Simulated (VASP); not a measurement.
A calculation with VASP 6.6.1 of NiTe (Imgreite) (ASE script, structure typed inline):

Contents of run.py:

```python
from ase import Atoms
from ase.calculators.vasp import Vasp
from ase.dft.bandgap import bandgap

atoms = Atoms(
    ['Te', 'Te', 'Ni', 'Ni'],
    cell=[[3.957, 0.0, 0.0], [-1.9785, 3.4268625228, 0.0], [0.0, 0.0, 5.354]],
    scaled_positions=[[0.6666666667, 0.3333333333, 0.75], [0.3333333333, 0.6666666667, 0.25], [0.0, 0.0, 0.5], [0.0, 0.0, 0.0]],
    pbc=True,
)
atoms.set_initial_magnetic_moments([0.0, 0.0, 1.0, 1.0])
calc = Vasp(
    directory='calc',
    xc='pbesol',
    pp='PBE',
    setups='minimal',
    prec='Accurate',
    encut=500,
    ediff=1e-06,
    ismear=0,
    sigma=0.1,
    lreal=False,
    lasph=True,
    nelm=150,
    algo='Fast',
    isif=2,
    lwave=False,
    lcharg=True,
    ispin=2,
    lorbit=11,
    lmaxmix=4,
    lelf=True,
    lvhar=True,
    kpts=[8, 8, 5],
    gamma=True,
)
atoms.calc = calc

print('energy (eV):', atoms.get_potential_energy())
print('free energy (eV):', atoms.get_potential_energy(force_consistent=True))
print('forces (eV/A):')
print(atoms.get_forces())
print('stress (eV/A^3, Voigt):', atoms.get_stress())
print('Fermi level (eV):', calc.get_fermi_level())
print('moment (muB):', atoms.get_magnetic_moment())
print('site moments (muB):', atoms.get_magnetic_moments())
gap, top, bottom = bandgap(calc)
print('band gap (eV):', gap, 'from (spin, k, band)', top, 'to', bottom)
```

Potentials or basis: VASP PAW PBE potentials, release 64 (Te, Ni).

Launch:

```sh
$ python run.py
```

Write the same calculation in another form: native input, structure from a POSCAR.

As run:

The input INCAR:

```
PREC = Accurate
ENCUT = 500
EDIFF = 1E-6
ISMEAR = 0
SIGMA = 0.1
LREAL = F
LASPH = T
NELM = 120
ALGO = Normal
ISIF = 2
LWAVE = F
LCHARG = F
ISPIN = 2
MAGMOM = 0 0 1 1
LORBIT = 11
LMAXMIX = 4
GGA = PS
NBANDS = 28
```

KPOINTS

```
Automatic mesh
0
Gamma
  8 8 5
```

POSCAR

```
NiTe
1.0
    3.9570000000      0.0000000000      0.0000000000
   -1.9785000000      3.4268625228      0.0000000000
    0.0000000000      0.0000000000      5.3540000000
Te Ni
2 2
Direct
    0.6666666667      0.3333333333      0.7500000000
    0.3333333333      0.6666666667      0.2500000000
    0.0000000000      0.0000000000      0.5000000000
    0.0000000000      0.0000000000      0.0000000000
```

Potentials or basis: VASP PAW PBE potentials, release 64 (Te, Ni).

Command:

```sh
$ cat potpaw_PBE.64/Te/POTCAR potpaw_PBE.64/Ni/POTCAR > POTCAR
$ mpirun -np 1 vasp_std > vasp.out
```

Both were run:

|  | ASE script, structure typed inline | native input, structure from a POSCAR |
| --- | --- | --- |
| Pressure | -2.5 GPa | -2.5 GPa |
| Band gap on the k mesh | none (metal or under the smearing width) | none (metal or under the smearing width) |
| Net moment | 0.00 μB per cell | 0.00 μB per cell |
| Valence electrons inside the program's atomic spheres | Te 3.35; Ni 9.30 | Te 3.35; Ni 9.30 |

Keys that steer only the numerical path or the files written may differ.

Caveat: the PAW data sets were made with another functional, which shifts forces and pressure a little.

Cost: of two timed runs behind this (PBEsol single point; inputs of 4 atoms), the shorter took 98 s of wall time and the longer 1.9 min, on one MPI rank of Intel Xeon Platinum 8259CL (Skylake/Cascade Lake). The hosts were shared with other jobs.
